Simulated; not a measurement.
## LiO: the effect of exact exchange

LiO:

```
O Li
1.0
     2.53812    0.00000    0.00000
     0.00000    2.53812    0.00000
     0.00000    0.00000    2.53812
O Li
1 1
Direct
  0.00000 0.00000 0.00000
  0.50000 0.50000 0.50000
```

The cell comes from a database or a generator and needn't be the stable form of this composition.

Alike in all runs:

```yaml
Program: an electronic-structure code
Task: single point
Functional: HSE06 form with a typed share of exact exchange
Potentials_or_basis: built-in PAW
Cutoff: "420 eV (not typed: the program's choice for these potentials)"
k_mesh: 5 × 5 × 5
Occupations: fermi-dirac, width 0.05 eV
Spin: no spin polarisation
```

| exact exchange | pressure (GPa) |
| --- | --- |
| 0.05 | -6.6 |
| 0.1 | -7.5 |
| 0.15 | ? |
| 0.2 | -9.3 |
| 0.25 | -10.2 |
| 0.3 | -11.1 |
| 0.4 | -12.8 |
| 0.5 | -14.6 |

What does the run with exact exchange 0.15 give?

Pressure -8.4 GPa.

Worked out: A straight line through the other rows of the pressure, of slope -17.7 GPa per unit of exact exchange, gives -8.4 GPa, against the run's -8.4.

Caveats: all runs use coarse meshes; an odd number of electrons without spin polarisation forces a metal; a magnetic or distorted state may lie lower; the PAW data sets come from PBE, with cores solved anew for the run's functional, which leaves a small shift of forces and pressure; the thresholds are loose for stress.

Run times: 8 timed runs behind this (inputs of 2 atoms) took 6 to 7.4 s of wall time each (median 6.7 s), on 2 threads of Intel Xeon Platinum 8259CL (Skylake/Cascade Lake). Launch command: `dft run input.yaml --threads 2 --pin off --max-ram 5632MiB --backend cpu --events-out ev --progress --plain --runs-dir out`. The hosts were shared, so the times are rough. The program was a development build.
